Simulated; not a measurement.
LiMg: the effect of target pressure

Crystal: LiMg.

```xyz
2
Lattice="3.4153 0.0000 0.0000 0.0000 3.4153 0.0000 0.0000 0.0000 3.4153" Properties=species:S:1:pos:R:3 pbc="T T T"
Mg    1.7077    1.7077    1.7077
Li    0.0000    0.0000    0.0000
```

The cell comes from a database or a generator and needn't be the stable form of this composition.

Alike in all runs:

- Program: an electronic-structure code
- Task: relaxation of cell and atoms
- Functional: PBEsol
- Potentials or basis: built-in PAW
- Cutoff: 420 eV (not typed: the program's choice for these potentials)
- k mesh: 8 × 8 × 8
- Occupations: fermi-dirac, width 0.05 eV
- Spin: no spin polarisation

Each run relaxes the cell or the atoms first.

Task: One run gave: relaxed volume 19.88 Å³/atom. Which target pressure did it use?
A. 5 GPa
B. 20 GPa
C. 10 GPa
D. 30 GPa
E. 0 GPa

Result: E.

```tsv
target pressure	relaxed volume (Å³/atom)
0 GPa	19.88
2 GPa	18.61
5 GPa	17.19
10 GPa	15.62
20 GPa	13.65
30 GPa	12.40
```

Caveats: the plane-wave basis is chosen anew once the cell has moved, so the energies of steps on either side of that aren't comparable; the PAW data sets come from PBE, with cores solved anew for the run's functional, which leaves a small shift of forces and pressure; the volume moved by over 15 % (some runs).

Time and hardware: 6 timed runs behind this (PBEsol cell relaxation; inputs of 2 atoms) needed 1.7 to 3.9 s of wall time each (median 2.6 s), on 2 threads of Arm Neoverse V2. Launch command: `dft run input.yaml --threads 2 --pin off --max-ram 5632MiB --backend cpu --events-out ev --progress --plain --runs-dir out`. The hosts were shared, and the program was a development build.
